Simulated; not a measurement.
InTe: enthalpy against pressure

InTe, Fm-3m, a = 6.229 Å. The structure is a COD entry; whether it is the stable form wasn't checked. The program: r2SCAN, PAW, 500 eV, Γ-centred 12×12×12 mesh on 2 atoms, Gaussian smearing 0.10 eV; no spin polarisation. Cell and atoms are relaxed at each pressure, and no other structure is tried, so the rows at high pressure may lie past a change of phase. y is the enthalpy over the state at zero pressure; there V0 = 30.210 Å³/atom. The pressures are the targets, met within 0.05 GPa.

| P (GPa) | y (eV/atom) |
| --- | --- |
| -3.0 | -0.5872 |
| 0.0 | 0.0000 |
| 3.0 | 0.5490 |
| 8.0 | ? |
| 15.0 | 2.5258 |
| 30.0 | 4.7128 |
| 60.0 | 8.5864 |

Fit y = c1 P + c2 P² + c3 P³ to the other rows, say what c1 and c2 mean, and predict the missing value.

Least squares on the rows shown. y = 0.18539 P − 0.0011942 P² + 8.1605×10⁻⁶ P³. Since dH/dP = V, c1 is V0: 0.18539 eV/GPa × 160.2 = 29.699 Å³ against 30.210; c2 = −V0/(2B0) gives B0 = 78 GPa, where a Birch–Murnaghan fit to the volumes of the same runs (not shown) gives 45 GPa: a cubic over this range folds the higher terms into c2. Above P = −c2/(3 c3) = 49 GPa the cubic's slope, the volume, would rise with pressure, so the form fails there. At P = 8.0 the fit asked for gives 1.4109 eV/atom. The run gave 1.4067 eV/atom, so the fit is 0.0042 eV/atom too high, within the rms miss on the fitted rows (0.0113 eV/atom).

The mesh isn't the same in all rows (12×12×12, 14×14×14).

Cost: 7 of the runs behind this (inputs of 2 atoms) took 44 to 67 s of wall time each (median 48 s), on one thread (processor not recorded). Among them: r2SCAN cell relaxation, 48 s. The program was a development build.
